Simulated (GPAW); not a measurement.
Crystal: As.

```
As
1.0
     2.70368    0.00000    0.00000
     0.00000    2.70368    0.00000
     0.00000    0.00000    2.70368
As
1
Direct
  0.50000 0.50000 0.50000
```

This isn't the form of As at room conditions, which is rhombohedral.

```yaml
Program: GPAW 26.7.0
Task: relaxation of cell and atoms
Functional: PBEsol
Dispersion: D3(BJ)
Potentials_or_basis: PAW data sets generated in the run's folder for this functional
Cutoff: 600 eV
Basis: pw
k_mesh: 10 × 10 × 10
Occupations: fermi-dirac, width 0.05 eV
Spin: no spin polarisation
```

At the start: pressure -4.8 GPa; volume 19.76 Å³/atom.

Q: Where does the relaxation end?

A: Over 4 steps the energy falls by 16.2 meV/atom and the volume is 18.73 Å³/atom (-5.2 %); space group Pm-3m (No. 221, to 0.05 Å).

The path:
```tsv
step	energy change (eV)	largest force (eV/Å)	pressure (GPa)	volume (Å³)
1	0.0000	0.0000	-4.78	19.76
2	-0.0115	0.0000	-2.68	19.27
3	-0.0162	0.0000	0.21	18.69
4	-0.0162	0.0000	-0.01	18.73
```

Final structure:
```
CELL_PARAMETERS angstrom
2.65578 0.00000 0.00000
0.00000 2.65578 0.00000
0.00000 0.00000 2.65578
ATOMIC_POSITIONS crystal
As 0.50000 0.50000 0.50000
```

Caveat: the real-space grid changes only in steps as the cell moves; pairwise dispersion overbinds metals, which lowers pressure and volume.

The PBEsol+D3(BJ) cell relaxation behind this took 14 s on one thread of Arm Neoverse V2. The host was shared with other jobs.
